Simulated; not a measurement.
# LaAs (Fm-3m): notebook

One crystal, LaAs, is run at these levels: PBE-PBEsol, PBE+D4, PBEsol, LDA+U; tasks: density of states, projected density of states, optical spectrum, band structure.

All numbers are computed with an electronic-structure code; they aren't measurements. Logs are shortened: lines on timing, memory, paths and dates and some standing lists are left out, and cuts for length are marked.

## (1) Starting point

Symmetry: Fm-3m, No. 225, cubic system. Conventional cell: a = 6.151 Å, b = 6.151 Å, c = 6.151 Å, α = 90.00°, β = 90.00°, γ = 90.00°. Around La (site symmetry m-3m) lie 6 As at 3.08 Å. Around As (site symmetry m-3m) lie 6 La at 3.08 Å.

## (2) Density of states, PBE-PBEsol (volume scaled by 0.96)

Input file input.yaml:

```yaml
crystal:
  lattice: { a: 4.2906307428, b: 4.2906307428, c: 4.2906307428, alpha: 60.0, beta: 60.0, gamma: 60.0 }
  atoms:
    - { symbol: La, position: [0.5, 0.5, 0.5] }
    - { symbol: As, position: [0.0, 0.0, 0.0] }
kpoints:
  mp_grid: { grid: [8, 8, 8] }
scf:
  occupations: { method: fermi_dirac, width: 0.05 }
hamiltonian:
  xc: { exchange: pbe, correlation: pbesol }
  pseudopotentials: { kind: all_electron, lapw: { basis_error: 0.002 } }
output:
  forces: true
  stress: true
  eigenvalues: true
  dos: { projected: false, de: 0.2, e_range: [-14, 8] }
```

Potentials or basis: all-electron LAPW, scalar-relativistic.

On the command line:

```sh
$ dft run input.yaml --threads 2 --pin off --max-ram 6144MiB --backend cpu --events-out ev --progress --plain --runs-dir out
```

Log:

```text
Warning: RAYON_NUM_THREADS=2 ignored (pool sized by the plan → 2); use --threads N
LAPW: plane waves up to 6.509 Å⁻¹, error target 2.0e-3 eV per atom; small_component_spin mean_spin; As in spheres of 1.495 Å, 23 of its electrons in bands, Dirac shells []; La in spheres of 1.539 Å, 29 of its electrons in bands, Dirac shells [] (how accurate: hamiltonian.pseudopotentials.lapw.basis_error, Limitations)
Engine: dft, x86_64-unknown-linux-gnu
Pseudopotentials: kind: all_electron
Pseudopotential: La, LAPW, valence charge 29, lapw/all_electron/scalar/gaussian/La, Koelling and Harmon's equation, gaussian nucleus
Pseudopotential: As, LAPW, valence charge 23, lapw/all_electron/scalar/gaussian/As, Koelling and Harmon's equation, gaussian nucleus
Functional definition: unnamed
  exchange = pbe_x
  correlation = pbe_c(beta = 0.046)
Crystal: 2 atoms, lattice volume = 55.853 Å³
Basis set: ecut = 161.43283902634232 eV, 259 PW (Γ), exchange–correlation at level 2
Bands: 32, of which v1, the nominal top of the filled ones, is band 26 counted from 1 (25 counted from 0)
Symmetry: 48 space group operations
Space group: Fm-3m (ITA 225), of the structure as read, at distance tolerance 3.8e-5 Å
k-points: 29 of 512
Non-local potential: La, projectors of the file, none
Non-local potential: As, projectors of the file, none
Initial density: superposition of atomic densities (chi_scale 0.1, normalization cell, long waves kept (reshape's long-wave potential 0.00 eV rms))
Initial wavefunctions: plane waves of lowest kinetic energy (no species holds an atomic orbital)
Functional: x = pbe(κ = 0.804, μ = 0.2195149727645171), c = pbesol(β = 0.046)
iter 1 solved again at ethr=1.66e-3 eV; its pass at ethr=1.00e-1 eV (dr2=8.63e-1 eV) is discarded
SCF iter   1: F=—  HF=-292652.483937 eV  |F-HF|=—  |Δ(HF+E_count)|=         —  Δρ=2.68e-2  dr2=8.62e-1  ethr=1.66e-3  ⟨swp⟩=2.0  Hψ=5846  notcnv=0
preconditioner: auto → none  [insulator: Δε(μ)=0.167 eV  Ē_g=11.376 eV  σ=0.050 eV  W_gap=0.68  n_scr=14 (ndim 8)  ℏωp=18.6 eV  f_vac=0.000  D(μ)=0.07/eV (n_scr^D=0)  ε∞_Penn≈3.7]
iter 2 solved again at ethr=4.90e-5 eV; its pass at ethr=1.66e-3 eV (dr2=2.55e-2 eV) is discarded
SCF iter   2: F=—  HF=-292652.306597 eV  |F-HF|=—  |Δ(HF+E_count)|=   1.77e-1  Δρ=6.07e-3  dr2=2.55e-2  ethr=4.90e-5  ⟨swp⟩=2.0  Hψ=4909  notcnv=0
SCF iter   3: F=—  HF=-292652.283094 eV  |F-HF|=—  |Δ(HF+E_count)|=   2.35e-2  Δρ=5.04e-3  dr2=2.76e-2  ethr=4.90e-5  ⟨swp⟩=2.9  Hψ=3089  notcnv=0
SCF iter   4: F=—  HF=-292652.282574 eV  |F-HF|=—  |Δ(HF+E_count)|=         —  Δρ=2.46e-3  dr2=6.48e-3  ethr=4.90e-5  ⟨swp⟩=2.0  Hψ=2841  notcnv=0
the basis was enlarged: its passes take 86.5 KiB over the memory plan, 2 of 2 planned eigensolver slots
SCF iter   5: F=—  HF=-292652.282671 eV  |F-HF|=—  |Δ(HF+E_count)|=   9.70e-5  Δρ=5.62e-4  dr2=3.21e-4  ethr=1.25e-5  ⟨swp⟩=2.0  Hψ=2845  notcnv=0
SCF iter   6: F=—  HF=-292652.282710 eV  |F-HF|=—  |Δ(HF+E_count)|=   3.94e-5  Δρ=7.44e-5  dr2=4.46e-6  ethr=6.18e-7  ⟨swp⟩=2.1  Hψ=2846  notcnv=0
SCF iter   7: F=-292652.282714 eV  HF=-292652.282714 eV  |F-HF|=1.18e-7  |Δ(HF+E_count)|=   3.89e-6  Δρ=1.03e-5  dr2=4.45e-8  ethr=8.57e-9  ⟨swp⟩=2.9  Hψ=2895  notcnv=0
SCF 1 converged in 7 iterations: F = -292652.282714 eV  dr2 = 4.45e-8
SCF converged after 7 iterations
Free energy (F): -292652.282714 eV
Harris-Foulkes:  -292652.282714 eV  (|F-HF|=1.18e-7)
Internal energy: -292652.280176 eV  (E = F + TS)
E sigma→0 (E₀):  -292652.281445 eV
Entropy (-TS):   -0.002538 eV (-1.269 meV/atom)
Fermi energy:    12.700665 eV
--- Per-component energies (eV) ---
  E_band       = -3624.802221
  E_kinetic    = 309738.494050
  E_xc         = -7851.709728
  E_electrostatic = -594539.064499  (all electrons and nuclei)
  E_smearing   = -0.002538  (= −TS)
  E_closure    = 0.000000  (closes the sum)
  E_atoms      = -292639.855765  (free atoms, spherical and without spin; not in F)
  Σ components = -292652.282714   (vs F -292652.282714, Δ=0.00e0)
  Basis errors (estimates in eV, not in F): energy 7.6e-4 per atom: plane waves 6.9e-4 (3.8e-4 summed), levels above the bands 2.0e-26, relativity 5.2e-8, radial functions 7.1e-5, core shells 3.0e-10; eigenvalues (radial functions only) 2.7e-6; not estimated: angular momenta, meshes, grids; target (lapw.basis_error) 2.0e-3; muffin-tin radii As 1.495 Å, La 1.539 Å
--- Forces (eV/Å), atoms counted from 1 ---
  atom   1  La    -0.00000000     0.00000000     0.00000000
  atom   2  As     0.00000000    -0.00000000    -0.00000000
  max |Σ_I F_I| component: 2.60e-30 eV/Å
--- Stress (GPa, compression-positive) ---
        5.371967      -0.000000       0.000000
       -0.000000       5.371967       0.000000
        0.000000       0.000000       5.371967
  P = ⅓ Tr σ = 5.3720 GPa (53.720 kbar)
--- Band table (eV; the first three rows and the last of 29) ---
  k-point 0: bands = ["-245.9173", "-179.5063", "-179.5063", "-179.5063", "-170.7679", "-114.1605", "-114.1605", "-114.1605", "-83.5329", "-83.5329", "-83.5329", "-83.5126", "-83.5126", "-21.2597", "-21.2597", "-21.2470", "-21.2470", "-21.2470", "-19.2333", "-2.7780", "-2.7780", "-2.7780", "2.7463", "12.8239", "12.8239", "12.8239", "14.3971", "14.3971", "14.3971", "15.1685", "15.3263", "15.3263"]
  k-point 1: bands = ["-245.9173", "-179.5063", "-179.5063", "-179.5063", "-170.7679", "-114.1605", "-114.1605", "-114.1605", "-83.5329", "-83.5329", "-83.5329", "-83.5126", "-83.5126", "-21.2598", "-21.2598", "-21.2470", "-21.2470", "-21.2470", "-19.2266", "-2.8954", "-2.7833", "-2.7833", "2.9543", "12.0708", "12.3633", "12.3633", "14.3976", "14.5972", "14.5972", "15.3656", "15.4677", "15.4677"]
  k-point 2: bands = ["-245.9173", "-179.5063", "-179.5063", "-179.5063", "-170.7679", "-114.1605", "-114.1605", "-114.1605", "-83.5329", "-83.5329", "-83.5329", "-83.5126", "-83.5126", "-21.2599", "-21.2599", "-21.2469", "-21.2468", "-21.2468", "-19.2103", "-3.1550", "-2.7960", "-2.7960", "3.4543", "10.8331", "11.6342", "11.6342", "14.5177", "15.0006", "15.0006", "15.5506", "15.5506", "15.5670"]
  k-point 28: bands = ["-245.9173", "-179.5063", "-179.5063", "-179.5063", "-170.7679", "-114.1605", "-114.1605", "-114.1605", "-83.5329", "-83.5329", "-83.5329", "-83.5126", "-83.5126", "-21.2645", "-21.2598", "-21.2468", "-21.2468", "-21.2462", "-19.1662", "-3.1135", "-3.1135", "-3.0307", "3.4972", "10.9339", "11.6271", "11.6271", "14.8293", "14.8293", "15.4934", "15.4934", "15.5666", "15.6372"]
```

Wall time 1.9 s (2 threads of Intel Xeon 6975P-C (Granite Rapids), shared host); peak memory 0.32 GiB.

Results:

```
Free energy            : -292652.2827 eV
Pressure               : 5.4 GPa
Band gap on the k mesh : none (metal or under the smearing width)
```

Levels at points of the mesh, in eV from the Fermi level:
| k point | band 23 | band 24 | band 25 | band 26 | band 27 | band 28 | band 29 | band 30 |
| --- | --- | --- | --- | --- | --- | --- | --- | --- |
| (0.00, 0.00, 0.00) | -9.95 | 0.12 | 0.12 | 0.12 | 1.70 | 1.70 | 1.70 | 2.47 |
| (0.00, 0.00, -0.50) | -8.50 | -3.21 | -1.76 | -1.76 | 2.36 | 2.62 | 2.62 | 2.89 |
| (0.00, -0.50, -0.50) | -9.61 | -0.99 | -0.15 | -0.12 | -0.12 | 2.73 | 2.77 | 2.84 |

States per cell in windows of 1 eV (zero at the Fermi level; states under -8 eV left out):
```tsv
from (eV)	total
-8.0	0.00
-7.0	0.00
-6.0	0.00
-5.0	0.00
-4.0	0.03
-3.0	1.26
-2.0	3.15
-1.0	1.56
0.0	0.27
1.0	1.31
2.0	9.60
3.0	0.82
4.0	0.00
5.0	0.00
6.0	0.00
7.0	0.00
```

## (3) Projected density of states, PBE+D4 (cell stretched)

Input file input.yaml:

```yaml
crystal:
  lattice:
    - [0.0, 3.2221692208, 3.2221692208]
    - [3.2221692208, 0.0, 3.2221692208]
    - [3.2221692208, 3.2221692208, 0.0]
  atoms:
    - { symbol: La, position: [0.5, 0.5, 0.5] }
    - { symbol: As, position: [0.0, 0.0, 0.0] }
kpoints:
  mp_grid: { grid: [8, 8, 8] }
  band_path:
    path:
      - [0.0, 0.0, 0.0]
      - [0.5, 0.0, 0.5]
      - [0.5, 0.25, 0.75]
      - [0.375, 0.375, 0.75]
      - [0.0, 0.0, 0.0]
      - [0.5, 0.5, 0.5]
      - [0.625, 0.25, 0.625]
      - [0.5, 0.25, 0.75]
    npoints: 8
scf:
  occupations: { method: fermi_dirac, width: 0.001 }
  algorithm: density_mixing
hamiltonian:
  xc: pbe
  dispersion: d4
  pseudopotentials:
    kind: all_electron
    lapw: { basis_error: 0.001 }
    relativity: none
output:
  forces: true
  stress: true
  eigenvalues: true
  fatbands: true
  dos: { projected: true, de: 0.1, e_range: [-10, 6] }
  populations: true
```

Potentials or basis: all-electron LAPW, non-relativistic.

On the command line:

```sh
$ dft run input.yaml --threads 2 --pin off --max-ram 6144MiB --backend cpu --events-out ev --progress --plain --runs-dir out
```

Wall time 4.6 s (2 threads of Intel Xeon 6975P-C (Granite Rapids), shared host); peak memory 0.33 GiB.

Results (log left out):

```yaml
Free_energy: -284612.0984 eV
Pressure: -6.0 GPa
Band_gap_on_the_k_mesh: 0.48 eV, indirect (least direct gap 0.59 eV)
Band_gap_along_the_path: 0.48 eV, indirect (least direct gap 0.59 eV)
Loewdin_charges: La +0.62; As -0.59 e
```

Levels at the corners of the path, in eV from the valence-band top:
| point | band 23 | band 24 | band 25 | band 26 | band 27 | band 28 | band 29 | band 30 |
| --- | --- | --- | --- | --- | --- | --- | --- | --- |
| Γ | -8.81 | 0.00 | 0.00 | 0.00 | 0.87 | 1.08 | 1.08 | 1.08 |
| X | -8.56 | -0.76 | -0.12 | -0.12 | 0.48 | 0.97 | 1.00 | 1.02 |
| W | -8.32 | -1.16 | -0.72 | -0.72 | 0.92 | 0.92 | 1.00 | 1.00 |
| K | -8.33 | -1.14 | -0.78 | -0.62 | 0.86 | 0.96 | 0.98 | 1.02 |
| Γ | -8.81 | 0.00 | 0.00 | 0.00 | 0.87 | 1.08 | 1.08 | 1.08 |
| L | -7.90 | -2.27 | -1.16 | -1.16 | 0.90 | 0.94 | 0.94 | 1.04 |
| U | -8.33 | -1.14 | -0.78 | -0.62 | 0.86 | 0.96 | 0.98 | 1.02 |
| W | -8.32 | -1.16 | -0.72 | -0.72 | 0.92 | 0.92 | 1.00 | 1.00 |

States per cell in windows of 1 eV (zero at the valence-band top; states under -8 eV left out):
| from (eV) | total | La1 4f | As2 4p | La1 5d | La1 6s | La1 5p | As2 4s |
| --- | --- | --- | --- | --- | --- | --- | --- |
| -8.0 | 0.06 | 0.00 | 0.00 | 0.00 | 0.00 | 0.00 | 0.05 |
| -7.0 | 0.00 | 0.00 | 0.00 | 0.00 | 0.00 | 0.00 | 0.00 |
| -6.0 | 0.00 | 0.00 | 0.00 | 0.00 | 0.00 | 0.00 | 0.00 |
| -5.0 | 0.00 | 0.00 | 0.00 | 0.00 | 0.00 | 0.00 | 0.00 |
| -4.0 | 0.00 | 0.00 | 0.00 | 0.00 | 0.00 | 0.00 | 0.00 |
| -3.0 | 0.08 | 0.00 | 0.04 | 0.02 | 0.01 | 0.00 | 0.00 |
| -2.0 | 2.01 | 0.04 | 1.24 | 0.46 | 0.20 | 0.03 | 0.01 |
| -1.0 | 3.92 | 0.33 | 2.52 | 0.94 | 0.01 | 0.07 | 0.01 |
| 0.0 | 5.13 | 4.74 | 0.00 | 0.33 | 0.00 | 0.00 | 0.00 |
| 1.0 | 6.87 | 6.63 | 0.03 | 0.17 | 0.00 | 0.00 | 0.00 |
| 2.0 | 0.00 | 0.00 | 0.00 | 0.00 | 0.00 | 0.00 | 0.00 |
| 3.0 | 0.00 | 0.00 | 0.00 | 0.00 | 0.00 | 0.00 | 0.00 |
| 4.0 | 0.00 | 0.00 | 0.00 | 0.00 | 0.00 | 0.00 | 0.00 |
| 5.0 | 0.00 | 0.00 | 0.00 | 0.00 | 0.00 | 0.00 | 0.00 |

Caveat: relativity is left out, which matters for the heavier elements; spin-orbit coupling is left out, which moves the levels of the heavy elements.

[end of part 1 of 2]
